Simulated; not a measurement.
# Relativity in AgI

```yaml
crystal:
  lattice:
    - [0.00000, 3.03350, 3.03350]
    - [3.03350, 0.00000, 3.03350]
    - [3.03350, 3.03350, 0.00000]
  atoms:
    - { symbol: Ag, position: [0.00000, 0.00000, 0.00000] }
    - { symbol: I, position: [0.50000, 0.50000, 0.50000] }
```

Atom numbers follow the list: Ag1, I2.

The cell is COD entry 1509386, as deposited and not checked against the literature; nothing was relaxed.

One fixed cell is solved with PBE by all-electron LAPW under different relativistic treatments. Pressure is positive in compression.

Numerical set-up: a Γ-centred 8×8×8 k mesh, Fermi–Dirac smearing of 0.02 eV, basis error target 0.25 meV/atom, no spin polarisation.

Gaps under 0.4 eV may close at points that the mesh misses.

| setting | P (GPa) | gap over the k mesh and a high-symmetry path (eV) | lowest level at Γ above −25 eV, from the valence-band top or, without a gap, the Fermi level (eV) |
| --- | --- | --- | --- |
| scalar-relativistic | ? | 0.60 | -13.10 |
| non-relativistic | ? | 1.36 | -11.76 |
| with spin–orbit coupling | 1.81 | 0.36 | -13.32 |

Problem. Give the missing entry: row "non-relativistic", column "P (GPa)".

Solution. 3.92.

Problem. What belongs in the row "scalar-relativistic", column "P (GPa)"?

Solution. 1.76.

Time and hardware: 3 timed runs behind this (inputs of 2 atoms) took 9.9 to 85 s of wall time each, on one thread of Intel Xeon Platinum 8488C (Sapphire Rapids), where recorded. Launch command of the longest: `dft run input.yaml --threads 1 --pin off --max-ram 2048MiB --backend cpu --events-out ev --progress --plain --runs-dir out`. Some hosts were shared with other jobs. The program was a development build.
